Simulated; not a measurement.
## Sensitivity of the gradients in SiO₂ to the input

Cell: a COD entry (perhaps calculated rather than measured), taken as it stands.

```cif
data_SiO2
_symmetry_space_group_name_H-M 'I2_12_12_1'
_symmetry_Int_Tables_number 24
_cell_length_a 4.1154
_cell_length_b 4.4201
_cell_length_c 15.5724
_cell_angle_alpha 90.000
_cell_angle_beta 90.000
_cell_angle_gamma 90.000
loop_
_atom_site_label
_atom_site_type_symbol
_atom_site_symmetry_multiplicity
_atom_site_Wyckoff_symbol
_atom_site_fract_x
_atom_site_fract_y
_atom_site_fract_z
Si1 Si 4 c 0.0000 0.2500 0.3113
Si3 Si 4 c 0.5000 0.7500 0.0617
O5 O 8 d 0.7382 0.5694 0.1271
O9 O 4 a 0.8224 0.0000 0.2500
O11 O 4 b 0.7500 0.0531 0.5000
```

One atom of each set is listed; the run and its k-mesh use a cell of 12 atoms with edges of 8.35, 8.35, 8.35 Å.

Reference run. The numbers come from a DFT calculation (PBE, plane waves and PAW (field gradients read without the response of the frozen cores, which leaves them typically 4 to 6 % off), scalar-relativistic, 420 eV cutoff, Γ-centred 7×7×7 k-points, Fermi–Dirac smearing 0.02 eV).

Question: The input is changed as follows: `scf.eigensolver.kind`: not typed → davidson; `basis.precision`: not typed → f64; `basis.ecutwfc`: not typed → 51.4 Ry. What happens to V_zz (10²¹ V/m²) and η?

Answer: 

```tsv
site	V_zz reference	η reference	V_zz changed	η changed
Si1	1.15	0.78	1.15	0.78
Si3	4.31	0.07	4.31	0.07
O5	9.15	0.64	9.18	0.64
O9	9.09	0.55	9.13	0.55
O11	9.28	0.88	9.31	0.88
```

The largest change of V_zz is on O9, from 9.09 to 9.13. SCF iterations: 7 and 7.

On the reference run: At this cell the principal stresses reach 6 GPa in size with PBE, which can matter for small gradients. The largest force is 0.6 eV/Å, so the atoms aren't at the calculated equilibrium and relaxing them would move these values.

Run times: of two timed runs behind this (inputs of 12 atoms), the shorter took 61 s of wall time and the longer 1.9 min, on one thread of Intel Xeon Platinum 8259CL (Skylake/Cascade Lake). Launch command: `dft run input.yaml --threads 1 --pin off --max-ram 3072MiB --backend cpu --events-out ev --progress --plain --runs-dir out`. The hosts were shared, so the times are rough. The program was a development build.
